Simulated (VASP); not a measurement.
# Ni3S2 (Heazlewoodite) (R32) in VASP: equation of state, part 2 of 2

VASP 6.6.1.

## (5) Equation of state, PBE, collinear spin, ferromagnetic start, 13.87 Å³/atom (volume scaled by 1.02)

INCAR reads:

```
  ALGO = Normal
  EDIFF = 1E-7
  ENCUT = 520
  GGA = PE
  ISIF = 2
  ISMEAR = -1
  ISPIN = 2
  LASPH = T
  LCHARG = F
  LMAXMIX = 4
  LORBIT = 11
  LREAL = F
  LWAVE = F
  MAGMOM = 1 1 1 0 0
  NBANDS = 33
  NELM = 100
  PREC = Accurate
  SIGMA = 0.05
```

KPOINTS reads:

```
k-points
0
Gamma
  7 7 7
```

POSCAR reads:

```
Ni3S2
1.0
    2.8922545053      1.6698439172      2.3940492942
   -2.8922545053      1.6698439172      2.3940492942
    0.0000000000     -3.3396878344      2.3940492942
Ni S
3 2
Direct
    0.2470000000      0.7530000000      0.5000000000
    0.7530000000      0.5000000000      0.2470000000
    0.5000000000      0.2470000000      0.7530000000
    0.7450000000      0.7450000000      0.7450000000
    0.2550000000      0.2550000000      0.2550000000
```

Potentials or basis: VASP PAW PBE potentials, release 64 (Ni, S).

The run is started by

```console
$ cat potpaw_PBE.64/Ni/POTCAR potpaw_PBE.64/S/POTCAR > POTCAR
$ mpirun -np 1 vasp_std > vasp.out
```

OUTCAR:

```text
EDIFF = 1E-7
   ENCUT = 520
   GGA = PE
   ISIF = 2
   ISMEAR = -1
   ISPIN = 2
   LASPH = T
   LORBIT = 11
   LREAL = F
   NELM = 100
   PREC = Accurate

 Found     44 irreducible k-points:

 Following reciprocal coordinates:
            Coordinates               Weight
  0.000000  0.000000  0.000000      1.000000
  0.142857  0.000000  0.000000      6.000000
  0.285714  0.000000  0.000000      6.000000
  0.428571  0.000000  0.000000      6.000000
  0.142857  0.142857  0.000000      6.000000
  0.285714  0.142857  0.000000     12.000000
   k-points           NKPTS =     44   k-points in BZ     NKDIM =     44   number of bands    NBANDS=     33
   number of dos      NEDOS =    301   number of ions     NIONS =      5
   total plane-waves  NPLWV =  32768
   dimension x,y,z NGX =    32 NGY =   32 NGZ =   32
   dimension x,y,z NGXF=    64 NGYF=   64 NGZF=   64
   ions per type =               3   2
   NGX,Y,Z   is equivalent  to a cutoff of  12.95, 12.95, 12.95 a.u.
   NGXF,Y,Z  is equivalent  to a cutoff of  25.89, 25.89, 25.89 a.u.
 SYSTEM =  unknown system
   PREC   = accura    normal or accurate (medium, high low for compatibility)
   ISTART =      0    job   : 0-new  1-cont  2-samecut
   ICHARG =      2    charge: 1-file 2-atom 10-const
   ISPIN  =      2    spin polarized calculation?
   LNONCOLLINEAR =      F non collinear calculations
   LSORBIT =      F    spin-orbit coupling
   LASPH  =      T    aspherical Exc in radial PAW
   ENCUT  =  520.0 eV  38.22 Ry    6.18 a.u.   7.64  7.64  7.64*2*pi/ulx,y,z
   NELM   =    100;   NELMIN=  2; NELMDL= -5     # of ELM steps
   EDIFF  = 0.1E-06   stopping-criterion for ELM
   LREAL  =      F    real-space projection
   EDIFFG = 0.1E-05   stopping-criterion for IOM
   NSW    =      0    number of steps for IOM
   IBRION =     -1    ionic relax: 0-MD 1-quasi-New 2-CG
   NFREE  =      0    steps in history (QN), initial steepest desc. (CG)
   ISIF   =      2    stress and relaxation
   ISYM   =      2    0-nonsym 1-usesym 2-fastsym
   POTIM  = 0.5000    time-step for ionic-motion
   TEBEG  =    0.0;   TEEND  =   0.0 temperature during run
   PSTRESS=    0.0 pullay stress
   NELECT =      42.0000    total number of electrons
[... 43 lines left out ...]
 Fermi energy:         7.8259632587

 spin component 1

 k-point     1 :       0.0000    0.0000    0.0000
  band No.  band energies     occupation
      1      -7.6054      1.00000
      2      -5.7639      1.00000
      3       2.0011      1.00000
      4       2.0011      1.00000
      5       2.0393      1.00000
      6       3.0008      1.00000
[... 205 lines left out ...]
     32      17.4473      0.00000
     33      17.9824      0.00000

 [... further k-points ...]

 spin component 2

 k-point     1 :       0.0000    0.0000    0.0000
  band No.  band energies     occupation
      1      -7.6054      1.00000
      2      -5.7639      1.00000
      3       2.0011      1.00000
      4       2.0011      1.00000
      5       2.0393      1.00000
      6       3.0008      1.00000
[... 205 lines left out ...]
     32      17.4473      0.00000
     33      17.9824      0.00000

 [... further k-points ...]

------------------------ aborting loop because EDIFF is reached ----------------------------------------

  FORCE on cell =-STRESS in cart. coord.  units (eV):
  Direction    XX          YY          ZZ          XY          YZ          ZX
  --------------------------------------------------------------------------------------
  -------------------------------------------------------------------------------------
  Total       -1.4309366     -1.4309366     -1.4211023      0.0000000      0.0000000      0.0000000
  in kB      -33.0471691    -33.0471691    -32.8200482      0.0000000      0.0000000      0.0000000
  external PRESSURE =     -32.9714621 kB  Pullay stress =       0.0000000 kB

 VOLUME and BASIS-vectors are now :
 -----------------------------------------------------------------------------
  energy-cutoff  :      520.00
  volume of cell :       69.37
      direct lattice vectors                 reciprocal lattice vectors
     2.892254505  1.669843917  2.394049294     0.172875519  0.099809728  0.139234114
    -2.892254505  1.669843917  2.394049294    -0.172875519  0.099809728  0.139234114
     0.000000000 -3.339687834  2.394049294     0.000000000 -0.199619455  0.139234114

 POSITION                                       TOTAL-FORCE (eV/Angst)
 -----------------------------------------------------------------------------------
     -1.46348      0.00000      3.59107        -0.156739      0.000000     -0.000000
      0.73174      1.26741      3.59107         0.078369      0.135740     -0.000000
      0.73174     -1.26741      3.59107         0.078369     -0.135740     -0.000000
      0.00000      0.00000      5.35070        -0.000000     -0.000000     -0.061740
      0.00000      0.00000      1.83145        -0.000000      0.000000      0.061740
 -----------------------------------------------------------------------------------
    total drift:                               -0.000000     -0.000000      0.000000

  FREE ENERGIE OF THE ION-ELECTRON SYSTEM (eV)
  ---------------------------------------------------
  free  energy   TOTEN  =       -26.5368817210 eV

  energy  without entropy=      -26.5185930330  energy(sigma->0) =      -26.52773738

 total charge

# of ion       s       p       d       tot
------------------------------------------
    1        0.420   0.505   8.442   9.367
    2        0.420   0.505   8.442   9.367
    3        0.420   0.505   8.442   9.367
    4        1.326   2.304   0.000   3.630
    5        1.326   2.304   0.000   3.630
--------------------------------------------------
tot          3.912   6.123  25.326  35.362

 magnetization (x)

# of ion       s       p       d       tot
------------------------------------------
    1       -0.000   0.000  -0.000  -0.000
    2       -0.000   0.000  -0.000  -0.000
    3       -0.000   0.000  -0.000  -0.000
    4       -0.000  -0.000   0.000  -0.000
    5       -0.000  -0.000   0.000  -0.000
--------------------------------------------------
tot         -0.000   0.000  -0.000  -0.000
```

Wall time 4.9 min (1 thread of AMD EPYC 7R43 (Zen 3), shared host); peak memory 0.26 GiB.

Results:

- Free energy: -26.5369 eV
- Pressure: -3.3 GPa
- Largest force: 0.157 eV/Å
- Band gap on the k mesh: none (metal or under the smearing width)
- Net moment: 0.00 μB per cell
- Valence electrons inside the program's atomic spheres: Ni 9.37; S 3.63

## (6) Equation of state, PBE, collinear spin, ferromagnetic start, 14.15 Å³/atom (volume scaled by 1.04)

INCAR reads:

```
ALGO = Normal
EDIFF = 1E-7
ENCUT = 520
GGA = PE
ISIF = 2
ISMEAR = -1
ISPIN = 2
LASPH = True
LCHARG = False
LMAXMIX = 4
LORBIT = 11
LREAL = False
LWAVE = False
MAGMOM = 1 1 1 0 0
NBANDS = 33
NELM = 120
PREC = Accurate
SIGMA = 0.05
```

KPOINTS is that of step 5.

POSCAR: that of step 5 with these lines changed.

```diff
@@ -2,5 +2,5 @@
 1.0
-    2.8922545053      1.6698439172      2.3940492942
-   -2.8922545053      1.6698439172      2.3940492942
-    0.0000000000     -3.3396878344      2.3940492942
+    2.9110359049      1.6806873634      2.4095955044
+   -2.9110359049      1.6806873634      2.4095955044
+    0.0000000000     -3.3613747267      2.4095955044
 Ni S
```

Potentials or basis: VASP PAW PBE potentials, release 64 (Ni, S).

The run is started by

```console
$ cat potpaw_PBE.64/Ni/POTCAR potpaw_PBE.64/S/POTCAR > POTCAR
$ mpirun -np 1 vasp_std > vasp.out
```

Wall time 4.6 min (1 thread of AMD EPYC 7R43 (Zen 3), shared host); peak memory 0.26 GiB.

It converged, with:

* Free energy: -26.4992 eV
* Pressure: -5.6 GPa
* Largest force: 0.168 eV/Å
* Band gap on the k mesh: none (metal or under the smearing width)
* Net moment: 0.00 μB per cell
* Valence electrons inside the program's atomic spheres: Ni 9.33; S 3.62

## (7) Equation of state, PBE, collinear spin, ferromagnetic start, 14.42 Å³/atom (volume scaled by 1.06)

INCAR reads:

```
PREC     = Accurate       # precision mode
ENCUT    = 520            # plane-wave cutoff, eV
EDIFF    = 1E-7           # SCF threshold, eV
ISMEAR   = -1             # smearing method
SIGMA    = 0.05           # smearing width, eV
LREAL    = F              # projectors in reciprocal space
LASPH    = T              # aspherical terms in the spheres
NELM     = 120            # most SCF steps
ALGO     = Normal         # electronic algorithm
ISIF     = 2              # what is computed and relaxed
LWAVE    = F              # write WAVECAR
LCHARG   = F              # write CHGCAR
ISPIN    = 2              # spin polarisation
MAGMOM   = 1 1 1 0 0      # initial moments
LORBIT   = 11             # projections on sites
LMAXMIX  = 4              # l up to which the mixer works
GGA      = PE             # functional
NBANDS   = 33             # bands
```

KPOINTS reads:

```
regular mesh
0
Gamma
  7 7 7
```

POSCAR: that of step 6 with these lines changed.

```diff
@@ -2,5 +2,5 @@
 1.0
-    2.9110359049      1.6806873634      2.4095955044
-   -2.9110359049      1.6806873634      2.4095955044
-    0.0000000000     -3.3613747267      2.4095955044
+    2.9295780348      1.6913926670      2.4249436603
+   -2.9295780348      1.6913926670      2.4249436603
+    0.0000000000     -3.3827853341      2.4249436603
 Ni S
```

The run is started by

```console
$ cat potpaw_PBE.64/Ni/POTCAR potpaw_PBE.64/S/POTCAR > POTCAR
$ mpirun -np 1 vasp_std > vasp.out
```

Run time: 4.1 min. Hardware: 1 thread of AMD EPYC 7R43 (Zen 3), shared host; peak memory 0.26 GiB.

The run converged. Its results:

- Free energy: -26.4433 eV
- Pressure: -7.6 GPa
- Largest force: 0.266 eV/Å
- Band gap on the k mesh: none (metal or under the smearing width)
- Net moment: 0.00 μB per cell
- Valence electrons inside the program's atomic spheres: Ni 9.29; S 3.62

## (8) Equation of state, PBE, collinear spin, ferromagnetic start

Potentials or basis: VASP PAW PBE potentials, release 64 (Ni, S).

This step only gathers the single runs of the series.

What came out:

```yaml
Equilibrium_volume: 13.53 Å³/atom
Bulk_modulus_at_fixed_shape_and_positions: 140 GPa
Pressure_derivative_of_the_bulk_modulus: 4.9
```

Energy against volume, from the lowest point:
| volume (Å³/atom) | energy (meV/atom) |
| --- | --- |
| 12.787 | 19.96 |
| 13.059 | 7.65 |
| 13.331 | 1.22 |
| 13.603 | 0.00 |
| 13.875 | 3.42 |
| 14.147 | 10.95 |
| 14.419 | 22.13 |

Caveat: the cell was scaled at fixed shape and fractional positions, which overstates the stiffness of a crystal with free parameters, most of all of layers and chains.
